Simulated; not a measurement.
## TaGa3: do energies and stresses tell the same story?

All numbers below come from DFT PBEsol, scalar-relativistic, plane waves, PAW.

Cutoff 420 eV; k points 16×16×16 on the computed 4-atom cell (Γ-centred); Gaussian smearing, width 0.10 eV; no spin polarisation.

Relaxed cell: I4/mmm, a = 3.776 Å, b = 3.776 Å, c = 8.636 Å, α = 90.00°, β = 90.00°, γ = 90.00°, 4 atoms in the primitive cell. Whether it is the stable form of this composition wasn't checked.

Energies at zero smearing and pressures from the stress tensor, at volumes with shape and atoms relaxed:
| V (Å³/atom) | E − E(first) (meV/atom) | P (GPa) |
| --- | --- | --- |
| 13.547 | 0.00 | 24.30 |
| 14.009 | -58.60 | 16.59 |
| 14.470 | -96.74 | 10.08 |
| 14.932 | -117.60 | 4.59 |
| 15.394 | -123.97 | -0.01 |
| 15.856 | -118.17 | -3.89 |
| 16.318 | -102.03 | -7.18 |
| 16.934 | -67.23 | -10.75 |

Q: Check P = −dE/dV between neighbouring volumes, and get the bulk modulus from the pressures alone.

A: With 1 eV/Å³ = 160.2 GPa:
```csv
middle V (Å³/atom),−ΔE/ΔV (GPa),mean P (GPa)
13.778,20.329,20.445
14.240,13.233,13.334
14.701,7.236,7.336
15.163,2.211,2.293
15.625,-2.014,-1.950
16.087,-5.596,-5.537
16.626,-9.056,-8.966
```

The two differ by 0.12 GPa at most. The mean of two end pressures misses the average over a step by about ΔV² P″/12, up to 0.11 GPa here; with that taken off 0.03 GPa remains. The stress is the derivative of the free energy, not of the energy at zero smearing, and with free energies 0.01 GPa remains. Around V = 15.394 Å³/atom, the two neighbours give B = −V ΔP/ΔV = 15.394 × 8.49 / 0.924 = 141.4 GPa, against B0 = 141.1 GPa from the Birch–Murnaghan fit of the energies.

Spin–orbit coupling is left out, which can shift energies with elements as heavy as these.

Wall times with 4 atoms in the input, where recorded: PBEsol fixed-volume relaxation (7 runs), 92 s to 2.5 min each; PBEsol single point, 2.9 min; PBEsol cell relaxation, 3.4 min. They ran on one thread of Arm Neoverse V2. Launch command: `dft run input.yaml --threads 1 --pin off --max-ram 2560MiB --backend cpu --events-out ev --progress --plain --runs-dir out`. The times give a sense of scale, and aren't a controlled comparison. The hosts were shared, so the times are rough. The program was a development build.
